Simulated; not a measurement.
C2H5OH on a (111) slab of ZrN (Fm-3m (No. 225)), 6 planes, outer planes Zr (top) and N (bottom), 1 a cell of 36.0 Å², relaxed and still whole (its atoms last):

```
CELL_PARAMETERS angstrom
6.44759 0.00000 0.00000
-3.22380 5.58378 0.00000
0.00000 0.00000 27.60275
ATOMIC_POSITIONS crystal
N 0.16667 0.33333 0.28983
N 0.16667 0.83333 0.28983
N 0.66667 0.33333 0.28983
N 0.66667 0.83333 0.28983
Zr 0.33333 0.16667 0.33751
Zr 0.33333 0.66667 0.33751
Zr 0.83333 0.16667 0.33751
Zr 0.83333 0.66667 0.33751
N 0.50000 0.50000 0.38519
N 0.50000 0.00000 0.38519
N 0.00000 0.50000 0.38519
N 0.00000 0.00000 0.38519
Zr 0.66723 0.33369 0.43467
Zr 0.66684 0.83327 0.43433
Zr 0.16621 0.33377 0.43467
Zr 0.16636 0.83273 0.43467
N 0.83493 0.66608 0.48091
N 0.83383 0.16818 0.48094
N 0.33145 0.66593 0.48091
N 0.33315 0.16610 0.48090
Zr 0.99938 0.49985 0.53063
Zr 0.99867 0.99972 0.52675
Zr 0.50046 0.50081 0.52641
Zr 0.50092 0.99856 0.52705
C 0.93407 0.39839 0.69961
C 0.83382 0.36096 0.64867
O 0.02466 0.48819 0.61363
H 0.78711 0.30495 0.72568
H 0.03287 0.58946 0.70899
H 0.05546 0.32575 0.70351
H 0.73363 0.16956 0.63857
H 0.71365 0.43404 0.64363
H 0.13138 0.41767 0.61246
```

Computed with an electronic-structure code, DFT PBE+D3(BJ), scalar-relativistic, plane waves, PAW. Settings: cutoff 420 eV, Γ-centred mesh 4×4×1 on the computed 33-atom cell, Gaussian smearing of 0.10 eV; no spin polarisation. A dipole correction removes the field between periodic images along c.

It binds with 1.03 eV a molecule against the clean slab and the free molecule (no zero-point or thermal terms); its shortest contact is O–Zr 2.30 Å. Take first-order desorption with no barrier to adsorption, no reaction on the face and an assumed prefactor of 10^13 s⁻¹.

(1) How long does a molecule stay at 573 K?

(2) Where does its peak lie in a desorption experiment heated at 2 K/s?

(3) Is this physisorption or chemisorption?

The molecule may also break up before it leaves, which wasn't tried.

Results:

(1) τ = ν⁻¹·exp(E/k_BT) with k_BT = 0.0494 eV: E/k_BT = 20.9, so τ ≈ 1×10^-4 s. At about one hit a site a second (10⁻⁶ mbar) the coverage is near τ × 1 s⁻¹, so a layer needs roughly 9×10^-3 mbar.

(2) The peak obeys E/(k_B·T_p²) = (ν/β)·exp(−E/k_BT_p). Solving gives T_p ≈ 377 K (E/k_BT_p = 31.7). An error of 0.1 eV in E moves it by about 37 K, and larger molecules have larger prefactors, which lowers it.

(3) The tightest contact, O–Zr 2.30 Å, is 0.95 times the sum of covalent radii, and deformation and lateral interaction add up to +0.07 eV. This is chemisorption.

Wall time of the runs, where recorded: PBE+D3(BJ) cell relaxation (2 atoms), 3.6 s; PBE+D3(BJ) single point (3 runs, 9 to 33 atoms), 3.2 to 26 s each; PBE+D3(BJ) relaxation (4 runs, 9 to 33 atoms), 35 s to 8 min each. They ran on 4 threads of various AMD EPYC, Arm Neoverse and Intel Xeon processors. Launch command of the longest: `dft run input.yaml --threads 4 --pin off --max-ram 10240MiB --backend cpu --events-out ev --progress --plain --runs-dir out`. This isn't a like-for-like benchmark. The hosts were shared, and the program was a development build.
